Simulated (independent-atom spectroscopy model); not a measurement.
# CaMg₂N₂: electron backscattering and penetration

Material: CaMg₂N₂, density 2.954 g/cm³ (from a DFT-relaxed cell). Simulated by single-scattering Monte Carlo in a thick homogeneous target (6000 tracks per energy, so values carry statistical noise): Dirac partial-wave elastic cross sections of free atoms and continuous slowing down by the Joy-Luo formula, without straggling or secondary electrons. Tracks are followed down to 3 % of the beam energy or 100 eV, whichever is larger.

Beam tilt 0° from the normal.

```
beam (keV)  backscatter coefficient  mean exit energy / beam energy  depth holding 99 % of tracks (nm)  median deposition depth (nm)  radius holding 90 % of exits (nm)
         3                     0.17                            0.61                                120                            43                                 70
        30                     0.14                            0.60                               5800                          2200                               3500
        50                     0.14                            0.58                              14000                          5400                               9100
```

Run: 2.6 s of CPU time on 1 thread of Intel(R) Xeon(R) Processor @ 2.60GHz (shared host), peak memory 0.87 GiB.
